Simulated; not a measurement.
## Calculated quadrupolar parameters for P2O5

The cell is a Materials Project structure (computed, not necessarily an observed phase).

Space group Fdd2 (No. 43); a = 8.1282, b = 16.3028, c = 5.2384 Å.

```csv
site,Wyckoff,site symmetry,x,y,z
P,16b,1,0.4184,0.5749,0.3954
O5,16b,1,0.3343,0.5552,0.6306
O9,8a,..2,0.7500,0.2500,0.0002
O11,16b,1,0.5679,0.6367,0.4209
```

One atom of each set is listed; the run and its k-mesh use a cell of 14 atoms with edges of 8.56, 4.84, 9.11 Å.

Level of theory: DFT, r2SCAN, plane waves and PAW, scalar-relativistic, 500 eV cutoff, Γ-centred 5×5×5 k-points, Fermi–Dirac smearing 0.02 eV.

Conventions: |V_zz| ≥ |V_yy| ≥ |V_xx|, η = (V_xx − V_yy)/V_zz, C_Q = eQV_zz/h.

¹⁷O: I = 5/2, Q = -25.58 mb. Nuclear quadrupole moments: year-2017 set (Pyykkö).

```json
{"site": "P", "atoms": "4", "first shell": "4 O at 1.44–1.58 Å", "V_zz (10²¹ V/m²)": "-6.47", "η": "0.27", "C_Q (MHz)": "–"}
{"site": "O5", "atoms": "4", "first shell": "1 P at 1.44 Å", "V_zz (10²¹ V/m²)": "6.85", "η": "0.13", "C_Q (MHz)": "-4.24"}
{"site": "O9", "atoms": "2", "first shell": "2 P at 1.58 Å, angle 123°", "V_zz (10²¹ V/m²)": "13.34", "η": "0.56", "C_Q (MHz)": "-8.25"}
{"site": "O11", "atoms": "4", "first shell": "2 P at 1.56–1.58 Å, angle 136°", "V_zz (10²¹ V/m²)": "14.44", "η": "0.27", "C_Q (MHz)": "-8.93"}
```

At O9 and O11 V_zz runs parallel to the line that joins its two neighbours (within 1°) in each case. At P V_zz points along its shortest bond, to O (within 2°). At O5 V_zz points along its bond to P (within 4°).

P has no stable isotope with a ground-state quadrupole moment in the table, so no C_Q is given.

Time and hardware: the run behind this (14 atoms in its input) took 58 s of wall time on one thread of AMD EPYC 7R13 (Zen 3). The command was `dft run input.yaml --threads 1 --pin off --max-ram 2560MiB --backend cpu --events-out ev --progress --plain --runs-dir out`. The host was shared, so the time is rough. The program was a development build.
